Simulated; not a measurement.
# SiO2: relaxation of cell and atoms with PBE+D3(BJ)-ATM

Crystal: SiO2.

```
Si O
1.0
     5.06052    0.00000    0.00000
    -2.53026    4.38254    0.00000
     0.00000    0.00000    5.54135
Si O
3 6
Direct
  0.50000 0.00000 0.00000
  0.50000 0.50000 0.66667
  0.00000 0.50000 0.33333
  0.20861 0.79139 0.16667
  0.20861 0.41721 0.50000
  0.41721 0.20861 0.83333
  0.79139 0.20861 0.16667
  0.79139 0.58279 0.50000
  0.58279 0.79139 0.83333
```

The cell comes from a database or a generator and needn't be the stable form of this composition.

```yaml
Program: an electronic-structure code
Task: relaxation of cell and atoms
Functional: PBE
Dispersion: D3(BJ)-ATM
Potentials_or_basis: built-in PAW
Cutoff: "420 eV (not typed: the program's choice for these potentials)"
k_mesh: 6 × 6 × 5
Occupations: fermi-dirac, width 0.05 eV
Spin: no spin polarisation
```

| Item | Value |
| --- | --- |
| Relaxed volume | 13.84 Å³/atom |
| Relaxed cell | a = 5.083 Å, b = 5.083 Å, c = 5.568 Å, α = 90.00°, β = 90.00°, γ = 120.00° |
| Space group after relaxing (to 0.05 Å) | P6_422 (No. 181) |
| Energy gained by relaxing | 3.1 meV/atom |
| Ionic steps | 7 |
| Pressure after relaxing | 0.0 GPa |
| Band gap on the k mesh | 5.60 eV, indirect (least direct gap 5.78 eV) |

Step by step:
| step | energy change (eV) | largest force (eV/Å) | volume (Å³) |
| --- | --- | --- | --- |
| 1 | 0.0000 | 0.2523 | 122.90 |
| 2 | -0.0139 | 0.1763 | 123.87 |
| 3 | -0.0184 | 0.0754 | 124.93 |
| 4 | -0.0220 | 0.0029 | 124.54 |
| 5 | -0.0280 | 0.0029 | 124.54 |
| 6 | -0.0278 | 0.0002 | 124.60 |
| 7 | -0.0281 | 0.0002 | 124.60 |

Final structure:
```
Si O
1.0
     5.08298    0.00000    0.00000
    -2.54149    4.40199    0.00000
     0.00000    0.00000    5.56847
Si O
3 6
Cartesian
  2.5415 0.0000 0.0000
  1.2707 2.2010 3.7123
  -1.2707 2.2010 1.8562
  -0.9632 3.4908 0.9281
  0.0000 1.8224 2.7842
  1.5782 0.9112 4.6404
  3.5047 0.9112 0.9281
  2.5415 2.5796 2.7842
  0.9632 3.4908 4.6404
```

Levels at points of the mesh, in eV from the valence-band top:
```tsv
k point	band 22	band 23	band 24	band 25	band 26	band 27
(0.00, 0.00, 0.00)	-0.45	-0.45	-0.18	5.60	8.90	8.90
(0.00, -0.50, 0.00)	-0.96	-0.35	-0.01	7.65	8.47	9.58
```

Run time: 17 s on 4 threads of Arm Neoverse V1 (shared host), peak memory 0.44 GiB.

Caveat: odd divisions of the mesh miss points on the zone boundary, where band edges often lie, so the gap on the mesh can be too wide; the plane-wave basis is chosen anew once the cell has moved, so the energies of steps on either side of that aren't comparable; the pressure holds a Pulay correction of +0.6 GPa for the finite cutoff. A k mesh can miss the band edges.
